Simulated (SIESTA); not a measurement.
## BP in SIESTA: convergence with EnergyShift

Input of the first run (EnergyShift 0.05); the others differ in this setting and in those tied to it:

The input run.py:

```python
from ase import Atoms
from ase.calculators.siesta import Siesta
from ase.units import Ry, GPa

atoms = Atoms(
    ['P', 'P', 'B', 'B'],
    cell=[
        [3.1883156361, 0.0, 0.0],
        [-1.5941578181, 2.7611623362, 0.0],
        [0.0, 0.0, 5.29007353],
    ],
    scaled_positions=[
        [0.324024, 0.66272, 0.37485],
        [0.663482, 0.337021, 0.880259],
        [0.329366, 0.665497, 0.007316],
        [0.671892, 0.334466, 0.50038],
    ],
    pbc=True,
)

fdf = {
    'SCFMustConverge': False,
    'OccupationFunction': 'FD',
    'ElectronicTemperature': '0.05 eV',
    'MaxSCFIterations': '120',
    'SCF.Mixer.Method': 'Pulay',
    'SCF.Mixer.Weight': '0.25',
    'SCF.Mixer.History': '8',
    'SCF.DM.Tolerance': '5.0e-05',
    'SCF.H.Tolerance': '1.0e-03 eV',
    'WriteForces': 'true',
    'Charge.Mulliken': 'end',
}
calc = Siesta(
    label="BP",
    command="siesta < PREFIX.fdf > PREFIX.out",
    pseudo_path="pseudos",
    pseudo_qualifier="",
    xc=('LDA', 'PW92'),
    basis_set="DZP",
    mesh_cutoff=500 * Ry,
    energy_shift=0.05 * Ry,
    kpts=[8, 8, 4],
    spin="non-polarized",
    fdf_arguments=fdf,
)
atoms.calc = calc

print(f"energy = {atoms.get_potential_energy():.6f} eV")
free = atoms.get_potential_energy(force_consistent=True)
print(f"free energy = {free:.6f} eV")
print("forces (eV/A):")
print(atoms.get_forces(apply_constraint=False).round(6))
print("stress (GPa, Voigt order, tension positive):", (atoms.get_stress() / GPa).round(4))
```

Potentials or basis: PseudoDojo 0.4 standard (LDA files), DZP (energy shift 0.05 Ry).

Command:

```sh
$ python run.py
```

The cell isn't the ideal one: atoms moved at random, drawn with an rms of 0.05 Å.

The cell comes from a database or a generator and needn't be the stable form of this composition.

Hardware: 1 thread of Arm Neoverse V2 (shared host).

| EnergyShift | energy less the tightest run, at zero smearing (meV/atom) | pressure (GPa) | largest force (eV/Å) | gap on the mesh (eV) | SCF cycles | CPU time (s) | peak memory (GiB) |
| --- | --- | --- | --- | --- | --- | --- | --- |
| 0.05 | 234.90 | -11.09 | 0.868 | 1.121 | 8 | 9.1 | 0.18 |
| 0.03 | 66.55 | -6.40 | 0.891 | 0.955 | 9 | 13 | 0.19 |
| 0.02 | 11.68 | -4.60 | 0.905 | 0.917 | 9 | 16 | 0.2 |
| 0.01 | -11.91 | -2.11 | 0.921 | 0.948 | 10 | 26 | 0.23 |
| 0.005 | -4.36 | -1.30 | 0.926 | 0.966 | 10 | 38 | 0.25 |
| 0.003 | -2.73 | -1.47 | 0.929 | 0.973 | 10 | 51 | 0.28 |
| 0.002 | -2.19 | -1.37 | 0.933 | 0.973 | 10 | 65 | 0.3 |
| 0.001 | 0.00 | -1.30 | 0.938 | 0.973 | 10 | 94 | 0.34 |

Against the tightest run, the pressure stays within 0.1 GPa from 0.002 on; the gap on the mesh stays within 0.01 eV from 0.005 on. Not settled before the last step: the energy (to 1 meV/atom), the largest force (to 0.005 eV/Å). The tightest run that finished is the yardstick and may itself not be fully converged.

Caveat, for the tightest run too: the basis of atomic orbitals isn't converged, which shifts pressures, moduli and gaps.
